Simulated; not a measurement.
# GaNi: convergence with k mesh

Input of the first run (k mesh 3 × 3 × 3); the others differ in this setting and in those tied to it:

Contents of input.yaml:

```yaml
crystal:
  lattice:
    - [2.886, 0.0, 0.0]
    - [0.0, 2.886, 0.0]
    - [0.0, 0.0, 2.886]
  atoms:
    - { symbol: Ga, position: [0.0, 0.0, 0.0] }
    - { symbol: Ni, position: [0.5, 0.5, 0.5], spin: 1.0 }
hamiltonian:
  xc: pbesol
  pseudopotentials: { kind: paw, source: jth, xc_functional: pbe }
magnetization:
  spin_polarized: true
kpoints:
  mp_grid: { grid: [3, 3, 3] }
scf:
  occupations: { method: fermi_dirac, width: 0.1 }
output:
  forces: true
  stress: true
  eigenvalues: true
```

Potentials or basis: JTH PAW.

Run with:

```console
$ dft run input.yaml --threads 2 --pin off --max-ram 5632MiB --backend cpu --events-out ev --progress --plain --runs-dir out
```

Hardware: 2 threads of Intel(R) Xeon(R) Processor @ 2.50GHz (Skylake/Cascade Lake), on a shared host.

Task: The values tried are 3 × 3 × 3, 4 × 4 × 4, 5 × 5 × 5, 7 × 7 × 7, 8 × 8 × 8, 10 × 10 × 10, 13 × 13 × 13, 15 × 15 × 15, loosest first. From which on does the pressure stay within 0.1 GPa of the tightest run that finished?

Result: From 10 × 10 × 10 on.

```tsv
k mesh	energy less the tightest run, at zero smearing (meV/atom)	pressure (GPa)	SCF cycles	CPU time (s)	peak memory (GiB)
3 × 3 × 3	69.58	-2.15	15	21	0.66
4 × 4 × 4	10.75	-2.23	10	28	0.77
5 × 5 × 5	13.79	-0.91	10	28	0.76
7 × 7 × 7	-5.98	-1.64	10	49	0.92
8 × 8 × 8	-1.94	-1.65	11	84	1.1
10 × 10 × 10	1.42	-1.49	10	130	1.4
13 × 13 × 13	-0.39	-1.58	10	190	1.7
15 × 15 × 15	0.00	-1.55	11	280	2.2
```

Against the tightest run, the energy stays within 1 meV/atom from 13 × 13 × 13 on. Meshes of other sizes hit other points, so gaps and Fermi surfaces needn't settle smoothly. The tightest run that finished is the yardstick and may itself not be fully converged.

Caveat, for the tightest run too: the starting moments weren't kept.
